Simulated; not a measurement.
Crystal: TiS2.

```
Ti S
1.0
     3.41200    0.00000    0.00000
    -1.70600    2.95488    0.00000
     0.00000    0.00000    5.69500
Ti S
1 2
Direct
  0.00000 0.00000 0.00000
  0.66667 0.33333 0.75000
  0.33333 0.66667 0.25000
```

Base run:

- Program: an electronic-structure code
- Functional: LDA
- Potentials or basis: built-in PAW
- Cutoff: 420 eV (not typed: the program's choice for these potentials)
- k mesh: 9 × 9 × 5
- Occupations: fermi-dirac, width 0.05 eV
- Spin: no spin polarisation

Its results: band gap on the k mesh none (metal or under the smearing width); pressure -6.3 GPa; largest force 0.430 eV/Å.

Q: After a change of settings the same cell gave: band gap on the k mesh none (metal or under the smearing width); pressure -3.6 GPa; largest force 0.273 eV/Å. Which change was it?
A. functional from LDA to PBE; occupations from fermi-dirac, width 0.05 eV to gaussian, width 0.011 eV
B. functional from LDA to PBE
C. functional from LDA to PBEsol

A: C.

PBEsol binds less tightly than LDA, so the same cell stands under more pressure.

Caveats: the PAW data sets come from PBE, with cores solved anew for the run's functional, which leaves a small shift of forces and pressure.

Wall time of the runs with 3 atoms in the input: PBE single point, 1.2 s; PBE band structure, 2.5 s; LDA band structure, 2.6 s; PBEsol band structure, 2.7 s. They ran on 2 threads of Intel Xeon Platinum 8259CL (Skylake/Cascade Lake). Each time covers all that its run computed. The hosts were shared, so the times are rough. The program was a development build.
